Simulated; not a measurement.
A crystal relaxed with r2SCAN has space group P-3m1 (No. 164) and a = 5.701 Å, c = 8.087 Å.

| atom | site | x | y | z |
| --- | --- | --- | --- | --- |
| Xx | 2d | 0.3333 | 0.6667 | 0.7505 |
| Xx | 1a | 0.0000 | 0.0000 | 0.0000 |
| Y | 1b | 0.0000 | 0.0000 | 0.5000 |
| P | 2d | 0.3333 | 0.6667 | 0.2734 |
| O | 2d | 0.3333 | 0.6667 | 0.0863 |
| O | 6i | 0.1857 | 0.8143 | 0.3400 |

With r2SCAN the valence top lies at A and the conduction bottom at Γ, 5.55 eV higher; the smallest vertical gap, at Γ, is 5.71 eV. HSE06 gives an indirect gap of 6.53 eV, from A to Γ; the least direct gap is 6.69 eV at Γ. PBE gives an indirect gap of 4.87 eV, from A to Γ; the least direct gap is 5.02 eV at Γ. Meshes: r2SCAN 6×6×4, HSE06 6×6×2, PBE 6×6×4. r2SCAN's ε∞ is 2.7 along x and y, 2.6 along z.

**Question.** Which element is Xx?
A. Rb
B. K
C. H
D. Li

**Answer.** A. Xx is Rb: a 14-atom cell of Rb3YP2O8 (P-3m1) from a materials database. Rb is surrounded by 7 O at 2.72–2.95 Å; Rb is surrounded by 12 O at 3.30–3.36 Å; Y is surrounded by 6 O at 2.24 Å; P is surrounded by 4 O at 1.51–1.55 Å; O is surrounded by 1 P at 1.51 Å and 4 Rb at 2.72–3.36 Å; O is surrounded by 1 P at 1.55 Å and 1 Y at 2.24 Å and 3 Rb at 2.95–3.30 Å.

No spin polarisation and no zero-point or thermal motion.

The meshes of the hybrids are coarse, so their gaps aren't converged to the digits shown.

For a response run the program warns that the ground state's bands aren't all converged, so ε∞ carries an extra error.

Cost: 7 timed runs behind this (inputs of 14 atoms) took 4.8 to 79 s of wall time each (median 14 s), on one NVIDIA H100 GPU, with 2 threads of AMD EPYC 7R13 (Zen 3). Among them: r2SCAN single point, 4.8 s; PBE band structure, 5.8 s; r2SCAN relaxation, 10 s; PBE relaxation, 14 s; HSE06 single point, 77 s. This isn't a like-for-like benchmark. The hosts were shared, and the program was a development build.
